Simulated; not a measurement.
Computed with DFT PBE, scalar-relativistic, plane waves, PAW. Settings: cutoff 420 eV, Γ-centred meshes spaced at most about 0.3 Å⁻¹ (2π included), Gaussian smearing. No spin polarisation.

These are static total energies at zero pressure.

Two forms of Mg3As2 were relaxed alike.

A.

```
CELL_PARAMETERS angstrom
6.21491 0.00000 0.00000
0.00000 6.21491 0.00000
0.00000 0.00000 6.21491
ATOMIC_POSITIONS crystal
Mg 0.00000 0.50000 0.50000
Mg 0.00000 0.50000 0.00000
Mg 0.50000 0.00000 0.50000
Mg 0.00000 0.00000 0.50000
Mg 0.50000 0.00000 0.00000
Mg 0.50000 0.50000 0.00000
As 0.25000 0.25000 0.25000
As 0.25000 0.75000 0.75000
As 0.75000 0.75000 0.25000
As 0.75000 0.25000 0.75000
```

B.

```
CELL_PARAMETERS angstrom
4.29568 0.00000 0.00000
-2.14784 3.72016 0.00000
0.00000 0.00000 6.76529
ATOMIC_POSITIONS crystal
Mg 0.00000 0.00000 0.00000
Mg 0.33333 0.66667 0.64139
Mg 0.66667 0.33333 0.35861
As 0.33333 0.66667 0.23073
As 0.66667 0.33333 0.76927
```

Problem. Which form is favoured at zero pressure, and by what margin per atom?

Solution. B is lower, by 147 meV/atom. A has space group Pn-3m (No. 224), 24.0 Å³/atom and a gap of 0.54 eV on its mesh; B has the anti-La2O3 (A sesquioxide) type, space group P-3m1 (No. 164), 21.6 Å³/atom and a gap of 0.86 eV. Counting As atoms around Mg (those within 1.25 times the shortest such distance or 1.15 times the sum of covalent radii; a slash parts the counts of unlike sites), A has Mg 4 and B has Mg 4/6. The denser one is the lower, and pressure would at first widen the difference. In A, Mg is surrounded by 4 As at 2.69 Å and 4 Mg at 3.11 Å; around As lie 6 Mg at 2.69 Å. In B, Mg on a site of symmetry -3m is surrounded by 6 As at 2.93 Å and 6 Mg at 3.47 Å; Mg on a site of symmetry 3m is surrounded by 4 As at 2.63–2.78 Å, 3 Mg at 3.13 Å and 3 Mg at 3.47 Å; As is surrounded by 7 Mg at 2.63–2.93 Å. Origin: A and B, each reached from a cell as deposited in COD. The lowest form computed isn't among them: it has space group Ia-3 (No. 206), 24.2 Å³/atom, is reached from a Materials Project cell and lies 19 meV/atom below the best shown.

Kohn–Sham gaps at this level usually fall short of measured ones. Some candidate types were left out of the draw beforehand, so a known form may be missing.
